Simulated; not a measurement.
The system is PdPt.

```
Pt Pd
1.0
     1.38340    0.79871    4.56037
    -1.38340    0.79871    4.56037
     0.00000   -1.59741    4.56037
Pt Pd
1 1
Direct
  0.50000 0.50000 0.50000
  0.00000 0.00000 0.00000
```

The cell comes from a database or a generator and needn't be the stable form of this composition.

Base run:

```yaml
Program: an electronic-structure code
Functional: PBEsol
Potentials_or_basis: all-electron LAPW, scalar-relativistic
Cutoff: 272 eV
Density_cutoff: 1087 eV
Basis_error_allowed: 0.001 eV/atom
k_mesh: 11 × 11 × 11
Occupations: fermi-dirac, width 0.05 eV
Spin: no spin polarisation
```

Its results: pressure -5.8 GPa.

After a change of settings the same cell gave: pressure -11.3 GPa. Which change was it?
A. k mesh from 11 × 11 × 11 to 8 × 8 × 8
B. functional from PBEsol to LDA
C. functional from PBEsol to r2SCAN

B.

LDA binds more tightly than PBEsol, so the same cell stands under less pressure.

Not every run made on this cell is shown here.

Timing: 4 timed runs behind this (inputs of 2 atoms) took 76 to 93 s of wall time each, on one thread of Arm Neoverse V2 or Intel Xeon at 2.5 GHz (Skylake/Cascade Lake). The hosts were shared, so the times are rough. The program was a development build.
